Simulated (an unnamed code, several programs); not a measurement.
Rb2PdC2 (P-3m1) from a database structure, relaxed with PBE in the unnamed code (plane waves, PAW): the symmetry is P-3m1 (No. 164, trigonal); a = 5.456 Å, c = 5.295 Å in the conventional setting, 27.30 Å³ an atom. Rb has 6 C at 3.20–3.63 Å; Pd has 2 C at 2.01 Å; C has 1 C at 1.27 Å and 1 Pd at 2.01 Å and 6 Rb at 3.20–3.63 Å. The cell was then scaled with its shape and fractional coordinates held, which makes it stiffer than a relaxed compression. Calculated for a static, non-magnetic cell.

```csv
V (Å³/atom),E (meV/atom)
25.663,16.11
26.482,3.89
27.301,0.00
28.939,12.53
```

Task: Pass a cubic E = c₀ + c₁u + c₂u² + c₃u³, with u = V − 27.096 Å³, through these points.

Result: c₀ = 0.26, c₁ = -2.373, c₂ = 5.556, c₃ = -0.3550 (meV and Å³).

Task: Where is the minimum, and what bulk modulus follows?

Result: dE/du = 0 at u = +0.218, so V₀ = 27.31 Å³. B = V₀ d²E/dV² = 27.31 × (2c₂ + 6c₃u) = 27.31 × 10.646 = 291 meV/Å³, and 1 meV/Å³ is 0.16022 GPa: 47 GPa. A third-order Birch-Murnaghan fit to all five points gives 27.32 Å³ and 46 GPa.

Task: Predict the energy and the pressure at the withheld volume, 28.120 Å³.

Result: With u = +1.024: E ≈ 3.27 meV and P = −dE/dV ≈ -1.26 GPa. The run gives 3.22 meV and, from its stress, -1.26 GPa.

Cost: 5 of the runs behind this (PBE single point; inputs of 5 atoms) took 2.4 to 2.9 s of wall time each (median 2.5 s), on 2 threads of Arm Neoverse V1. Launch command: `dft run input.yaml --threads 2 --pin off --max-ram 3686MiB --backend cpu --events-out ev --progress --plain --runs-dir out`. The hosts were shared, and the unnamed code was a development build.
